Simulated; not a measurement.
Runs of the program on SiO2. It takes space group P4_2/mnm (No. 136, tetragonal). Conventional cell: a = 4.233 Å, b = 4.233 Å, c = 2.693 Å, α = 90.00°, β = 90.00°, γ = 90.00°. Around Si (site symmetry mmm) lie 6 O at 1.78 to 1.84 Å. O (site symmetry m2m) has 3 Si at 1.78 to 1.84 Å as nearest neighbours. The cell comes from a database or a generator and needn't be the stable form of this composition.

```tsv
task	level	cutoff (eV)	basis error allowed	gap on the mesh (eV)	pressure (GPa)	largest force (eV/Å)
band structure	LDA	413	0.002 eV/atom	5.02	-13.9	0.14
band structure	PBE	412	0.002 eV/atom	(a)	(b)	0.01
single point	PBEsol	449	0.001 eV/atom	5.00	-6.7	0.05
band structure	PBEsol	412	0.002 eV/atom	5.00	-6.7	0.05
```

Alike in all rows: potentials or basis all-electron LAPW, scalar-relativistic; no spin polarisation; cell as given; k mesh 6 × 6 × 10; smearing fermi-dirac 0.05 eV.

Q: Fill in the values left out.

A: (a) 5.04; (b) -0.1.

A k mesh can miss the band edges.

Not every run made on this cell is shown here.

Time and hardware: 4 timed runs behind this (inputs of 6 atoms) took 14 to 19 s of wall time each, on 4 threads of AMD EPYC 7R43 (Zen 3) or Arm Neoverse V1. For example: LDA band structure, 14 s; PBEsol single point, 19 s. This isn't a like-for-like benchmark. The hosts were shared, and the program was a development build.
